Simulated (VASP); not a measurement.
# Settings for AgBr: self-consistent run

AgBr, P1 (no. 1), 2 atoms in the cell. PBE; PAW potentials Ag, Br (PBE set). VASP 6.6.1. The atoms are moved at random off their ideal places.

Wanted: energy within 1 meV/atom; forces within 0.005 eV/Å; pressure within 0.1 GPa.

POSCAR:
```
AgBr
1.0
    0.0000000000      2.8701500000      2.8701500000
    2.8701500000      0.0000000000      2.8701500000
    2.8701500000      2.8701500000      0.0000000000
Ag Br
1 1
Direct
   -0.0030280000     -0.0016460000      0.0009530000
    0.4986780000      0.5017340000      0.5008550000
```

## One numerical tag moved

| One numerical tag moved | Energy less reference (meV/atom) | Forces, largest deviation (eV/Å) | Pressure (GPa) | SCF iterations |
|---|---|---|---|---|
| default | 0.0 | 0.0000 | 2.27 | 13 |
| EBREAK = 1e-10 | 0.0 | 0.0000 | 2.27 | 13 |
| NDAV = 8 | 0.0 | 0.0000 | 2.27 | 13 |
| LMAXPAW = -1 | 0.0 | 0.0003 | 2.24 | 13 |
| DEPER = 0.6 | 0.0 | 0.0000 | 2.27 | 13 |
| RANDOM_GENERATOR = pcg_32 | 0.0 | 0.0000 | 2.27 | 13 |
| NDAV = 2 | 0.0 | 0.0000 | 2.27 | 13 |
| EBREAK = 0.0001 | 0.0 | 0.0000 | 2.26 | 13 |
| WEIMIN = 0.0 | 0.0 | 0.0000 | 2.27 | 13 |

Chosen: default.

## The input

INCAR:
```
SYSTEM = AgBr
PREC     = Accurate       ! precision mode
ENCUT    = 520            ! plane-wave cutoff, eV
EDIFF    = 1E-7           ! SCF threshold, eV
ISMEAR   = 0              ! smearing method
SIGMA    = 0.02           ! smearing width, eV
LREAL    = .FALSE.        ! projectors in reciprocal space
LASPH    = .TRUE.         ! aspherical terms in the spheres
ALGO     = Normal         ! electronic algorithm
NELM     = 100            ! most SCF steps
ISIF     = 2              ! what is computed and relaxed
LWAVE    = .FALSE.        ! write WAVECAR
LCHARG   = .FALSE.        ! write CHGCAR
```

KPOINTS:
```
k-points
0
Gamma
  7 7 7
```

Commands:
```
cat potpaw_PBE.64/Ag/POTCAR potpaw_PBE.64/Br/POTCAR > POTCAR
mpirun -np 1 vasp_std > vasp.out
```

The chosen input took VASP 6.6.1 40 s on 1 core (Intel Xeon 6975P-C (Granite Rapids)), a shared host.
